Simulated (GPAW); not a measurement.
## WC (Qusongite) in GPAW: the effect of target pressure

The system is WC (Qusongite).

```
W C
1.0
     2.90650    0.00000    0.00000
    -1.45325    2.51710    0.00000
     0.00000    0.00000    2.83660
W C
1 1
Direct
  0.00000 0.00000 0.00000
  0.66667 0.33333 0.50000
```

Alike in all runs:

- Program: GPAW 26.7.0
- Task: relaxation of cell and atoms
- Functional: PBEsol
- Potentials or basis: PAW data sets generated in the run's folder for this functional
- Cutoff: 800 eV
- Basis: pw
- k mesh: 8 × 8 × 7
- Occupations: fermi-dirac, width 0.05 eV
- Spin: no spin polarisation

Each run relaxes the cell or the atoms first.

```csv
target pressure,target pressure,relaxed volume (Å³/atom)
0 GPa,-,10.27
2 GPa,2 GPa,10.22
5 GPa,5 GPa,10.15
10 GPa,10 GPa,?
20 GPa,20 GPa,9.83
30 GPa,30 GPa,9.64
```

Problem. What does the run with target pressure 10 GPa give?

Solution. Relaxed volume 10.04 Å³/atom.

Worked out: In Murnaghan's law V^(-B') rises as a straight line in P. The other rows fit best with B' = 3.8, V0 = 10.27 Å³/atom and B0 = 420 GPa, which gives 10.04 Å³/atom at 10 GPa, against the run's 10.04.

Caveats: the real-space grid changes only in steps as the cell moves.

Runs at the PBE level aren't shown here.

Timing: 6 timed runs behind this (PBEsol cell relaxation; inputs of 2 atoms) took 38 to 68 s of wall time each (median 50 s), on one thread of Arm Neoverse V1. The hosts were shared with other jobs.
